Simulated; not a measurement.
The system is TiNi.

```
CELL_PARAMETERS angstrom
2.98807 0.00000 0.00000
0.00000 2.98807 0.00000
0.00000 0.00000 2.98807
ATOMIC_POSITIONS crystal
Ni 0.00000 0.00000 0.00000
Ti 0.50000 0.50000 0.50000
```

The cell comes from a database or a generator and needn't be the stable form of this composition.

Base run:

| Item | Value |
| --- | --- |
| Program | unnamed code |
| Functional | LDA |
| Potentials or basis | all-electron LAPW, scalar-relativistic |
| Cutoff | 279 eV (chosen from the basis error) |
| Basis error allowed | 0.001 eV/atom |
| k mesh | 9 × 9 × 9 |
| Occupations | fermi-dirac, width 0.05 eV |
| Spin | collinear spin, ferromagnetic start |
| Starting moments | [1.0, 1.0] μB |

Its results: pressure -8.8 GPa; net moment 0.00 μB per cell.

Task: The run is repeated on the same cell with these changes: functional from LDA to r2SCAN. What comes out?

Result: Pressure 0.4 GPa; net moment 0.58 μB per cell; site moments Ni +0.22; Ti +0.31 μB.

Caveats: the starting moments weren't kept (some runs).

Wall-clock times with 2 atoms in the input: LDA band structure, 11 s; r2SCAN band structure, 26 s. They ran on 2 threads of Arm Neoverse V2. The times give a sense of scale, and aren't a controlled comparison. The hosts were shared, so the times are rough. The program was a development build.
